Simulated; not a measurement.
CuO (Tenorite):

```
CELL_PARAMETERS angstrom
2.34185 -1.71130 0.00000
2.34185 1.71130 0.00000
-0.85003 0.00000 5.05787
ATOMIC_POSITIONS crystal
Cu 0.50000 0.00000 0.50000
Cu 0.00000 0.50000 0.00000
O 0.41840 0.58160 0.75000
O 0.58160 0.41840 0.25000
```

| Quantity | Value |
| --- | --- |
| Program | unnamed code |
| Task | relaxation of cell and atoms |
| Functional | PBEsol |
| Potentials or basis | built-in PAW |
| Cutoff | 420 eV (not typed: the program's choice for these potentials) |
| k mesh | 10 × 10 × 5 |
| Occupations | fermi-dirac, width 0.05 eV |
| Spin | no spin polarisation |
| Hubbard terms | Cu d U = 5.3 eV |

At the start: volume 10.13 Å³/atom.

Task: How do energy, volume and symmetry change on relaxing?

Result: It ends after 24 steps and the volume is 10.86 Å³/atom (+7.1 %); space group P4_2/mmc (No. 131, to 0.05 Å).

The path:
| step | energy change (eV) | largest force (eV/Å) | volume (Å³) |
| --- | --- | --- | --- |
| 1 | 0.0000 | 0.2290 | 40.54 |
| 2 | -0.0092 | 0.1934 | 40.85 |
| 3 | -0.0160 | 0.1881 | 40.97 |
| 4 | -0.0236 | 0.0091 | 42.26 |
| 5 | -0.0303 | 0.0001 | 41.97 |
| 6 | -0.0303 | 0.0009 | 42.02 |
| 7 | -0.0485 | 0.0004 | 42.02 |
| 8 | -0.0544 | 0.0003 | 42.54 |
| 9 | -0.0542 | 0.0171 | 42.97 |
| 10 | -0.0548 | 0.0004 | 42.90 |
| 11 | -0.0648 | 0.0001 | 42.90 |
| 12 | -0.0673 | 0.0028 | 43.13 |
| 13 | -0.0671 | 0.0065 | 43.30 |
| 14 | -0.0674 | 0.0005 | 43.26 |
| 15 | -0.0715 | 0.0018 | 43.26 |
| 16 | -0.0724 | 0.0011 | 43.35 |
| 17 | -0.0723 | 0.0015 | 43.38 |
| 18 | -0.0736 | 0.0020 | 43.38 |
| 19 | -0.0739 | 0.0016 | 43.41 |
| 20 | -0.0742 | 0.0018 | 43.41 |
| 21 | -0.0742 | 0.0007 | 43.42 |
| 22 | -0.0745 | 0.0008 | 43.42 |
| 23 | -0.0745 | 0.0003 | 43.42 |
| 24 | -0.0744 | 0.0004 | 43.42 |

Final structure:
```yaml
crystal:
  lattice:
    - [2.06011, -2.05345, 0.15771]
    - [2.06011, 2.05345, 0.15771]
    - [-0.40715, 0.00000, 5.10124]
  atoms:
    - { symbol: Cu, position: [0.50000, 0.00000, 0.50000] }
    - { symbol: Cu, position: [0.00000, 0.50000, 0.00000] }
    - { symbol: O, position: [0.49908, 0.50092, 0.75000] }
    - { symbol: O, position: [0.50092, 0.49908, 0.25000] }
```

Caveat: the plane-wave basis is chosen anew once the cell has moved, so the energies of steps on either side of that aren't comparable; the pressure holds a Pulay correction of +0.7 GPa for the finite cutoff; the run has no spin polarisation; the PAW data sets come from PBE, with cores solved anew for the run's functional, which leaves a small shift of forces and pressure.

Time and hardware: the PBEsol+U cell relaxation behind this (4 atoms in its input) took 2.4 min of wall time on 2 threads of Arm Neoverse V1, with a peak memory of 0.53 GiB. Command: `dft run input.yaml --threads 2 --pin off --max-ram 5120MiB --backend cpu --events-out ev --progress --plain --runs-dir out`. The host was shared with other jobs. The program was a development build.
